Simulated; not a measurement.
Nb:

```
Nb
1.0
     0.00000    2.11500    2.11500
     2.11500    0.00000    2.11500
     2.11500    2.11500    0.00000
Nb
1
Direct
  0.00000 0.00000 0.00000
```

This isn't the form of Nb at room conditions, which is bcc.

* Program: an electronic-structure code
* Task: relaxation of cell and atoms
* Functional: RPBE
* Dispersion: D3(BJ)
* Potentials or basis: built-in PAW
* Cutoff: 420 eV (not typed: the program's choice for these potentials)
* k mesh: 11 × 11 × 11
* Occupations: fermi-dirac, width 0.05 eV
* Spin: no spin polarisation

At the start: volume 18.92 Å³/atom.

Q: How do energy, volume and symmetry change on relaxing?

A: It ends after 6 steps and the volume is 14.91 Å³/atom (-21.2 %); space group Fm-3m (No. 225, to 0.05 Å).

Step by step:
```
step  energy change (eV)  largest force (eV/Å)  volume (Å³)
   1              0.0000                0.0000        18.92
   2             -0.5303                0.0000        16.29
   3             -0.6101                0.0000        14.45
   4             -0.6222                0.0000        14.94
   5             -0.6223                0.0000        14.91
   6             -0.6215                0.0000        14.91
```

Final structure:
```yaml
crystal:
  lattice:
    - [0.00000, 1.95362, 1.95362]
    - [1.95362, 0.00000, 1.95362]
    - [1.95362, 1.95362, 0.00000]
  atoms:
    - { symbol: Nb, position: [0.00000, 0.00000, 0.00000] }
```

Caveat: the volume moved by over 15 %; the plane-wave basis is chosen anew once the cell has moved, so the energies of steps on either side of that aren't comparable; the volume moved by -21 % from the deposited cell, more than functionals usually miss; pairwise dispersion overbinds metals, which lowers pressure and volume; the PAW data sets come from PBE, with cores solved anew for the run's functional, which leaves a small shift of forces and pressure.

Run time: a run of the RPBE+D3(BJ) cell relaxation behind this needed 3.3 s of wall time on 2 threads of Arm Neoverse V1, with a peak memory of 0.27 GiB. Command: `dft run input.yaml --threads 2 --pin off --max-ram 5632MiB --backend cpu --events-out ev --progress --plain --runs-dir out`. The host was shared with other jobs. The program was a development build.
